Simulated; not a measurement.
A plane-wave DFT run (scalar-relativistic PAW potentials unless the input names others): input and command.

```yaml
crystal:
  lattice:
    - [2.7797, 0.0, 0.0]
    - [0.0, 2.7797, 0.0]
    - [0.0, 0.0, 3.6433925]
  atoms:
    - { symbol: Cu, position: [0.5, 0.5, 0.5] }
    - { symbol: Au, position: [0.0, 0.0, 0.0] }
basis:
  ecutwfc: 420
kpoints:
  mp_grid: { grid: [16, 16, 12] }
hamiltonian:
  xc: lda
scf:
  occupations: { method: fixed }
  max_iter: 75
output:
  forces: true
  eigenvalues: true
  stress: true
```

```bash
dft run input.yaml --threads 1 --pin off --max-ram 1331MiB --backend cpu --events-out ev --progress --plain --runs-dir out
```

Abridged log:
```
Pseudopotentials: kind: paw
Pseudopotential: Cu, paw, valence charge 19, recommended cutoff 420 eV (normal)
Pseudopotential: Au, paw, valence charge 19, recommended cutoff 420 eV (normal)
Functional definition: SPW92
Crystal: 2 atoms, lattice volume = 28.152 Å³
Basis set: ecut = 420 eV, 545 PW (Γ)
Bands: 23, of which v1, the nominal top of the filled ones, is band 19 counted from 1 (18 counted from 0)
Symmetry: 16 space group operations
Space group: P4/mmm (ITA 123), of the structure as read, at distance tolerance 3.0e-5 Å
k-points: 315 of 3072
Initial density: superposition of atomic densities (neutral atoms: chi_scale 0, normalization atom), corrected by the library's trained network
Initial wavefunctions: pseudopotential atomic-orbital guess
Functional: x = slater, c = lda
SCF iter   1: F=—  HF=-19420.070188 eV  |F-HF|=—  |Δ(HF+E_count)|=         —  Δρ=2.61e-2  dr2=1.14e-1  ethr=1.77e-3  ⟨swp⟩=4.5  Hψ=25079  notcnv=0  defer=572
SCF iter   2: F=—  HF=-19420.116402 eV  |F-HF|=—  |Δ(HF+E_count)|=   4.62e-2  Δρ=4.41e-2  dr2=3.91e-1  ethr=3.00e-4  ⟨swp⟩=2.1  Hψ=16406  notcnv=0  defer=544  recentre
SCF iter   3: F=—  HF=-19420.048512 eV  |F-HF|=—  |Δ(HF+E_count)|=   6.79e-2  Δρ=1.04e-2  dr2=1.80e-2  ethr=3.00e-4  ⟨swp⟩=2.4  Hψ=13423  notcnv=0  defer=566
SCF iter   4: F=—  HF=-19420.045138 eV  |F-HF|=—  |Δ(HF+E_count)|=   3.37e-3  Δρ=2.40e-3  dr2=4.76e-4  ethr=4.73e-5  ⟨swp⟩=2.0  Hψ=10416  notcnv=0  defer=626
SCF iter   5: F=—  HF=-19420.044957 eV  |F-HF|=—  |Δ(HF+E_count)|=   1.81e-4  Δρ=4.55e-4  dr2=2.45e-5  ethr=1.25e-6  ⟨swp⟩=2.1  Hψ=12814  notcnv=0  defer=573
SCF iter   6: F=—  HF=-19420.044947 eV  |F-HF|=—  |Δ(HF+E_count)|=   9.63e-6  Δρ=6.36e-5  dr2=4.43e-7  ethr=6.44e-8  ⟨swp⟩=2.4  Hψ=12632  notcnv=0  defer=1
SCF iter   7: F=-19420.044947 eV  HF=-19420.044947 eV  |F-HF|=7.09e-9  |Δ(HF+E_count)|=   1.17e-7  Δρ=1.38e-5  dr2=1.87e-8  ethr=2.63e-10  ⟨swp⟩=6.0  Hψ=30892  notcnv=0
SCF 1 converged in 7 iterations: F = -19420.044947 eV  dr2 = 1.87e-8
SCF converged after 7 iterations
Free energy (F): -19420.044947 eV
Harris-Foulkes:  -19420.044947 eV  (|F-HF|=7.09e-9)
Internal energy: -19420.044947 eV  (E = F + TS)
E sigma→0 (E₀):  -19420.044947 eV
Fermi energy:    24.711641 eV
--- Forces (eV/Å), atoms counted from 1 ---
  atom   1  Cu     0.00000000     0.00000000     0.00000000
  atom   2  Au     0.00000000     0.00000000     0.00000000
--- Stress (GPa, compression-positive) ---
        2.211675       0.000000       0.000000
        0.000000       2.211675       0.000000
        0.000000       0.000000      -5.473640
  P = ⅓ Tr σ = -0.3501 GPa (-3.501 kbar)
```

What should be changed?

The fault is fixed occupations on a metal: they fill the same number of bands at every k-point, while the true filling differs from point to point (scf.occupations: {"method": "gaussian", "width": 0.1} → {"method": "fixed"}, the first being the value of the sound run). Setting it back cures it. The log, from which this was withheld above, says: «WARN: a fill by count may have filled part of one level: at k-index 309 the highest filled band, 20.331006 eV, and the lowest empty band, 20.331006 eV, stand 0.000e0 eV apart, within the solve's uncertainty, 3.162e-4 eV. If they are one level, whatever splits it, however little, can move the result. A smearing (`scf.occupations.method` with a `width`) well over the split that the run's distortions make …» The run converged all the same, with an energy at zero smearing 364 meV/atom above the reference's, pressure -0.35 GPa, largest force 0.000 eV/Å, no gap on the mesh, so convergence alone doesn't show that an input is right. A reference run from the same start on usual settings converged with pressure -3.71 GPa, largest force 0.000 eV/Å, no gap on the mesh.

Time and hardware: of two timed runs behind this (inputs of 2 atoms), the shorter needed 22 s of wall time and the longer 25 s, on one thread (processor not recorded). Among them: LDA single point, 22 s. The program was a development build.
